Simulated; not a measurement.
Crystal: YN.

```
Y N
1.0
     0.00000    2.43850    2.43850
     2.43850    0.00000    2.43850
     2.43850    2.43850    0.00000
Y N
1 1
Direct
  0.00000 0.00000 0.00000
  0.50000 0.50000 0.50000
```

Base run:

```yaml
Program: an electronic-structure code
Functional: PBEsol
Potentials_or_basis: all-electron LAPW, scalar-relativistic
Cutoff: 246 eV (chosen from the basis error)
Basis_error_allowed: 0.001 eV/atom
k_mesh: 9 × 9 × 9
Occupations: fermi-dirac, width 0.05 eV
Spin: no spin polarisation
Hubbard_terms: Y d U = 8 eV
```

Its results: band gap on the k mesh 2.14 eV, indirect (least direct gap 2.64 eV); pressure 12.8 GPa.

Q: The run is repeated on the same cell with these changes: k mesh from 9 × 9 × 9 to 7 × 7 × 7; hubbard terms from Y d U = 8 eV to none. What comes out?

A: Band gap on the k mesh 0.19 eV, indirect (least direct gap 0.61 eV); pressure -2.0 GPa.

Several settings changed at once, so the effect can't be laid on one alone.

Caveats: U is the effective U less J, on atomic orbitals that reach past the spheres (some runs); an odd mesh through Γ misses points on the zone boundary, where band edges often lie (some runs); the mesh misses the band edges, which the band path finds closer together (some runs).

Of two timed runs behind this (inputs of 2 atoms), the shorter took 5.8 s of wall time and the longer 7 s, on one thread of Arm Neoverse V1 or Intel Xeon Platinum 8488C (Sapphire Rapids). Of these: PBEsol band structure, 7 s. The hosts were shared, and the program was a development build.
